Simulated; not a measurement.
Crystal: FeSb2.

```
CELL_PARAMETERS angstrom
5.82300 0.00000 0.00000
0.00000 6.52300 0.00000
0.00000 0.00000 3.19400
ATOMIC_POSITIONS crystal
Sb 0.31180 0.14370 0.50000
Sb 0.68820 0.85630 0.50000
Sb 0.81180 0.35630 0.00000
Sb 0.18820 0.64370 0.00000
Fe 0.50000 0.50000 0.50000
Fe 0.00000 0.00000 0.00000
```

Base run:

```yaml
Program: an electronic-structure code
Functional: PBEsol
Potentials_or_basis: built-in PAW
Cutoff: "420 eV (not typed: the program's choice for these potentials)"
k_mesh: 4 × 4 × 7
Occupations: fermi-dirac, width 0.05 eV
Spin: collinear spin, ferromagnetic start
Starting_moments: "[0.0, 0.0, 0.0, 0.0, 2.25, 2.25] μB"
Fixed_moment: 4.5 μB
```

Its results: pressure 3.1 GPa; site moments Sb +0.02; Fe +2.13 μB; largest force 0.403 eV/Å.

Problem. After a change of settings the same cell gave: pressure 7.3 GPa; site moments Sb +0.07; Fe +2.55 μB; largest force 0.211 eV/Å. Which change was it?
A. fixed moment from 4.5 μB to 7.5 μB; moments at the start from [0.0, 0.0, 0.0, 0.0, 2.25, 2.25] to [0.0, 0.0, 0.0, 0.0, 3.75, 3.75]
B. fixed moment from 4.5 μB to 1.5 μB; moments at the start from [0.0, 0.0, 0.0, 0.0, 2.25, 2.25] to [0.0, 0.0, 0.0, 0.0, 0.75, 0.75]
C. fixed moment from 4.5 μB to 6 μB; moments at the start from [0.0, 0.0, 0.0, 0.0, 2.25, 2.25] to [0.0, 0.0, 0.0, 0.0, 3.0, 3.0]
D. fixed moment from 4.5 μB to 12 μB; moments at the start from [0.0, 0.0, 0.0, 0.0, 2.25, 2.25] to [0.0, 0.0, 0.0, 0.0, 6.0, 6.0]

Solution. C.

Caveats: the total moment is fixed, so each spin has its own Fermi level; only a ferromagnetic start was run, and an antiferromagnetic order may lie lower in energy; the PAW data sets come from PBE, with cores solved anew for the run's functional, which leaves a small shift of forces and pressure; the thresholds are loose for stress.

Timing: 7 timed runs behind this (PBEsol single point; inputs of 6 atoms) needed 22 to 34 s of wall time each (median 25 s), on 2 threads of Arm Neoverse V1. Launch command: `dft run input.yaml --threads 2 --pin off --max-ram 5632MiB --backend cpu --events-out ev --progress --plain --runs-dir out`. The hosts were shared, and the program was a development build.
